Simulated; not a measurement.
# Ba-135 nuclear quadrupole resonance in BaH4O3

Cell: a computed structure from the Materials Project (it need not be an observed phase), atoms as given.

Space group P2_1/m (No. 11); a = 6.2650, b = 4.1905, c = 7.0925 Å, β = 114.06°.

| site | Wyckoff | site symmetry | x | y | z |
| --- | --- | --- | --- | --- | --- |
| Ba | 2e | m | 0.3640 | 0.2500 | 0.7114 |
| H3 | 2e | m | 0.1195 | 0.7500 | 0.8835 |
| H5 | 2e | m | 0.7512 | 0.7500 | 0.8696 |
| H7 | 4f | 1 | 0.1727 | 0.5590 | 0.3204 |
| O11 | 2e | m | 0.1176 | 0.7500 | 0.3753 |
| O13 | 2e | m | 0.2852 | 0.7500 | 0.9166 |
| O15 | 2e | m | 0.7021 | 0.7500 | 0.7211 |

One atom of each set is listed.

Method: Kohn–Sham DFT, PBE, plane waves and PAW, scalar-relativistic, 420 eV cutoff, Γ-centred 4×6×4 k-points, Fermi–Dirac smearing 0.02 eV.

Ba-135: I = 3/2, Q = 153.0 mb (year-2017 value). Static lattice, zero field.

(1) At which frequencies do the Ba-135 NQR lines lie?

(2) And for Ba-137 (I = 3/2, Q = 236.0 mb) on Ba?

## Answers

(1) For I = 3/2 there is one line, ν = (|C_Q|/2)(1 + η²/3)^½.

```tsv
site	atoms	V_zz (10²¹ V/m²)	C_Q (MHz)	η	line frequencies (MHz)
Ba	2	3.47	12.8	0.36	6.56
```

(2) C_Q scales with Q to 19.8 MHz, with lines at 10.1 MHz.

The largest force is 0.4 eV/Å, so the atoms aren't at the calculated equilibrium and relaxing them would move these values. Without spin–orbit coupling (the program notes it for Ba) the gradients can shift by some per cent, and by up to a factor of two, as the program warns.

Time and hardware: the run behind this (16 atoms in its input) took 41 s (wall time) on one thread of Intel Xeon Platinum 8375C (Ice Lake). Launch command: `dft run input.yaml --threads 1 --pin off --max-ram 2560MiB --backend cpu --events-out ev --progress --plain --runs-dir out`. The host was shared with other jobs. The program was a development build.
